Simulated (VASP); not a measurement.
# CsH (Fm-3m) in VASP: a series of runs, part 2 of 2

VASP 6.6.1.

### Step 3. Single point, PBE (volume scaled by 1.025)

The input, INCAR:

```
ALGO = Fast
EDIFF = 1E-6
ENCUT = 520
GGA = PE
ISIF = 2
ISMEAR = -1
LASPH = True
LCHARG = False
LREAL = False
LWAVE = False
NBANDS = 12
NELM = 100
PREC = Accurate
SIGMA = 0.03
```

The input, KPOINTS:

```
k-points
0
Gamma
  8 8 8
```

The input, POSCAR:

```
CsH
1.0
    0.0000000000      3.2143483023      3.2143483023
    3.2143483023      0.0000000000      3.2143483023
    3.2143483023      3.2143483023      0.0000000000
Cs H
1 1
Direct
    0.0000000000      0.0000000000      0.0000000000
    0.5000000000      0.5000000000      0.5000000000
```

Potentials or basis: VASP PAW PBE potentials, release 64 (Cs_sv, H).

Started as:

```sh
> cat potpaw_PBE.64/Cs_sv/POTCAR potpaw_PBE.64/H/POTCAR > POTCAR
> mpirun -np 1 vasp_std > vasp.out
```

OUTCAR:

```text
EDIFF = 1E-6
   ENCUT = 520
   GGA = PE
   ISIF = 2
   ISMEAR = -1
   LASPH = True
   LREAL = False
   NELM = 100
   PREC = Accurate

 ion  position               nearest neighbor table
   1  0.000  0.000  0.000-
   2  0.500  0.500  0.500-

  LATTYP: Found a face centered cubic cell.
 ALAT       =     6.4286966046

  Lattice vectors:

 A1 = (   0.0000000000,   3.2143483023,   3.2143483023)
 A2 = (   3.2143483023,   0.0000000000,   3.2143483023)
 A3 = (   3.2143483023,   3.2143483023,   0.0000000000)

Analysis of symmetry for initial positions (statically):
=====================================================================
 Subroutine PRICEL returns:
 Original cell was already a primitive cell.

 Routine SETGRP: Setting up the symmetry group for a
 face centered cubic supercell.

 Subroutine GETGRP returns: Found 48 space group operations
 (whereof 48 operations were pure point group operations)
 out of a pool of 48 trial point group operations.

The static configuration has the point symmetry O_h .

Analysis of symmetry for dynamics (positions and initial velocities):
=====================================================================
 Subroutine PRICEL returns:
 Original cell was already a primitive cell.

 Routine SETGRP: Setting up the symmetry group for a
 face centered cubic supercell.

 Subroutine GETGRP returns: Found 48 space group operations
 (whereof 48 operations were pure point group operations)
 out of a pool of 48 trial point group operations.

The dynamic configuration has the point symmetry O_h .

 Subroutine INISYM returns: Found 48 space group operations
 (whereof 48 operations are pure point group operations),
 and found     1 'primitive' translations

----------------------------------------------------------------------------------------

                                     Primitive cell

  volume of cell :      66.4215

  direct lattice vectors                    reciprocal lattice vectors
     0.000000000  3.214348302  3.214348302    -0.155552527  0.155552527  0.155552527
     3.214348302  0.000000000  3.214348302     0.155552527 -0.155552527  0.155552527
     3.214348302  3.214348302  0.000000000     0.155552527  0.155552527 -0.155552527

  length of vectors
     4.545774963  4.545774963  4.545774963     0.269424879  0.269424879  0.269424879

  position of ions in fractional coordinates (direct lattice)
     0.000000000  0.000000000  0.000000000
     0.500000000  0.500000000  0.500000000

  ion indices of the primitive-cell ions
   primitive index   ion index
                 1           1
                 2           2

----------------------------------------------------------------------------------------

 KPOINTS: k-points

Automatic generation of k-mesh.
 Grid dimensions read from file:
 generate k-points for:    8    8    8

 Generating k-lattice:

  Cartesian coordinates                     Fractional coordinates (reciprocal lattice)
    -0.019444066  0.019444066  0.019444066     0.125000000  0.000000000  0.000000000
     0.019444066 -0.019444066  0.019444066     0.000000000  0.125000000  0.000000000
     0.019444066  0.019444066 -0.019444066     0.000000000  0.000000000  0.125000000
[... 39 lines left out ...]
   k-points           NKPTS =     29   k-points in BZ     NKDIM =     29   number of bands    NBANDS=     12
   number of dos      NEDOS =    301   number of ions     NIONS =      2
   total plane-waves  NPLWV =  46656
   dimension x,y,z NGX =    36 NGY =   36 NGZ =   36
   dimension x,y,z NGXF=    72 NGYF=   72 NGZF=   72
   ions per type =               1   1
   NGX,Y,Z   is equivalent  to a cutoff of  13.17, 13.17, 13.17 a.u.
   NGXF,Y,Z  is equivalent  to a cutoff of  26.33, 26.33, 26.33 a.u.
 SYSTEM =  unknown system
   PREC   = accura    normal or accurate (medium, high low for compatibility)
   ISTART =      0    job   : 0-new  1-cont  2-samecut
   ICHARG =      2    charge: 1-file 2-atom 10-const
   ISPIN  =      1    spin polarized calculation?
   LNONCOLLINEAR =      F non collinear calculations
   LSORBIT =      F    spin-orbit coupling
   LASPH  =      T    aspherical Exc in radial PAW
   ENCUT  =  520.0 eV  38.22 Ry    6.18 a.u.   8.45  8.45  8.45*2*pi/ulx,y,z
   NELM   =    100;   NELMIN=  2; NELMDL= -5     # of ELM steps
   EDIFF  = 0.1E-05   stopping-criterion for ELM
   LREAL  =      F    real-space projection
   EDIFFG = 0.1E-04   stopping-criterion for IOM
   NSW    =      0    number of steps for IOM
   IBRION =     -1    ionic relax: 0-MD 1-quasi-New 2-CG
   NFREE  =      0    steps in history (QN), initial steepest desc. (CG)
   ISIF   =      2    stress and relaxation
   ISYM   =      2    0-nonsym 1-usesym 2-fastsym
   POTIM  = 0.5000    time-step for ionic-motion
   TEBEG  =    0.0;   TEEND  =   0.0 temperature during run
   PSTRESS=    0.0 pullay stress
   NELECT =      10.0000    total number of electrons
   NUPDOWN=      -1.0000    fix difference up-down
   EMIN   =  10.00;   EMAX   =-10.00  energy-range for DOS
   EFERMI =   0.00;   METHOD = LEGACY
   ISMEAR =    -1;   SIGMA  =   0.03  broadening in eV -4-tet -1-fermi 0-gaus
   EFERMI_NEDOS =   21; number of points for ismear=-14 and -15
   IALGO  =     68    algorithm
   IMIX   =      4    mixing-type and parameters
     AMIX     =   0.40;   BMIX     =  1.00
     AMIX_MAG =   1.60;   BMIX_MAG =  1.00
  volume/ion in A,a.u.               =      33.21       224.12
  Fermi-wavevector in a.u.,A,eV,Ry     =   0.870907  1.645776 10.319739  0.758479
  Thomas-Fermi vector in A             =   1.989939
   LORBIT       =      0    0 simple, 1 ext, 2 COOP (PROOUT), +10 PAW based schemes
   GGA     = PE    functional components
   LHFCALC =     F    Hartree Fock is set to
   AEXX    =    0.0000 exact exchange contribution
   IVDW    =     0    specifies the selected vdW correction
   LEPSILON=     F    determine dielectric tensor
   LRPA    =     F    only Hartree local field effects (RPA)
 non-spin polarized calculation
 RMM-DIIS sequential band-by-band and
  energy-cutoff  :      520.00
  volume of cell :       66.42
 maximum number of plane-waves:      1812
 NGX is ok and might be reduce to    36
   NGX = 17   NGY = 17   NGZ = 17

 number of electron      10.0000000 magnetization

 Free energy of the ion-electron system (eV)
  ---------------------------------------------------
  ext. energy  EPLUGINS =         0.00000000
  ---------------------------------------------------
  free energy    TOTEN  =        -4.55156220 eV

  energy without entropy =       -4.55156220  energy(sigma->0) =       -4.55156220

 E-fermi :   0.6136     XC(G=0):  -7.1181

 val. band max:       -0.0038632499   @ k =   0.5000   0.0000   0.0000
 cond. band min:       2.3354123513   @ k =   0.5000   0.0000   0.0000
 fundamental gap:      2.3392756013
 Fermi energy:         0.6135749556

 k-point     1 :       0.0000    0.0000    0.0000
  band No.  band energies     occupation
      1     -21.4325      2.00000
      2      -7.9196      2.00000
      3      -7.9196      2.00000
      4      -7.9196      2.00000
      5      -1.6544      2.00000
      6       5.2204      0.00000
      7       5.2204      0.00000
      8       5.2204      0.00000
      9       5.7878      0.00000
     10       6.9282      0.00000
     11       6.9282      0.00000
     12       8.9941      0.00000
[... 331 lines left out ...]
 k-point    24 :      -0.3750    0.2500    0.1250
  band No.  band energies     occupation
      1     -21.3519      2.00000
      2      -8.5726      2.00000
      3      -8.1995      2.00000
      4      -8.0694      2.00000
      5      -0.3672      2.00000
      6       3.0968      0.00000
      7       4.5328      0.00000
      8       5.3887      0.00000
      9       7.3750      0.00000
     10       7.5699      0.00000
     11       8.9646      0.00000
     12       9.2229      0.00000

 [... further k-points ...]

------------------------ aborting loop because EDIFF is reached ----------------------------------------

  FORCE on cell =-STRESS in cart. coord.  units (eV):
  Direction    XX          YY          ZZ          XY          YZ          ZX
  --------------------------------------------------------------------------------------
  -------------------------------------------------------------------------------------
  Total        0.0160784      0.0160784      0.0160784      0.0000000      0.0000000     -0.0000000
  in kB        0.3878324      0.3878324      0.3878324      0.0000000      0.0000000     -0.0000000
  external PRESSURE =       0.3878324 kB  Pullay stress =       0.0000000 kB

 VOLUME and BASIS-vectors are now :
 -----------------------------------------------------------------------------
  energy-cutoff  :      520.00
  volume of cell :       66.42
      direct lattice vectors                 reciprocal lattice vectors
     0.000000000  3.214348302  3.214348302    -0.155552527  0.155552527  0.155552527
     3.214348302  0.000000000  3.214348302     0.155552527 -0.155552527  0.155552527
     3.214348302  3.214348302  0.000000000     0.155552527  0.155552527 -0.155552527

 POSITION                                       TOTAL-FORCE (eV/Angst)
 -----------------------------------------------------------------------------------
      0.00000      0.00000      0.00000         0.000000     -0.000000      0.000000
      3.21435      3.21435      3.21435         0.000000      0.000000      0.000000
 -----------------------------------------------------------------------------------
    total drift:                               -0.000000      0.000000      0.000000

  FREE ENERGIE OF THE ION-ELECTRON SYSTEM (eV)
  ---------------------------------------------------
  free  energy   TOTEN  =        -4.5515622003 eV

  energy  without entropy=       -4.5515622003  energy(sigma->0) =       -4.55156220
```

stdout:

```text
POSCAR found type information on POSCAR CsH
 POSCAR found :  2 types and       2 ions
 scaLAPACK will be used
 LDA part: xc-table for (Slater+PW92), standard interpolation
 POSCAR, INCAR and KPOINTS ok, starting setup
 FFT: planning ... GRIDC
 FFT: planning ... GRID_SOFT
 FFT: planning ... GRID
 WAVECAR not read
 entering main loop
```

Run time: 16 s. Hardware: 1 thread of AMD EPYC 9R45 (Zen 5), shared host; peak memory 0.17 GiB.

What came out:

```
Free energy            : -4.5516 eV
Pressure               : 0.0 GPa
Band gap on the k mesh : 2.34 eV, direct
```

Caveat: spin-orbit coupling is left out, which moves the levels of the heavy elements. A k mesh can miss the band edges.
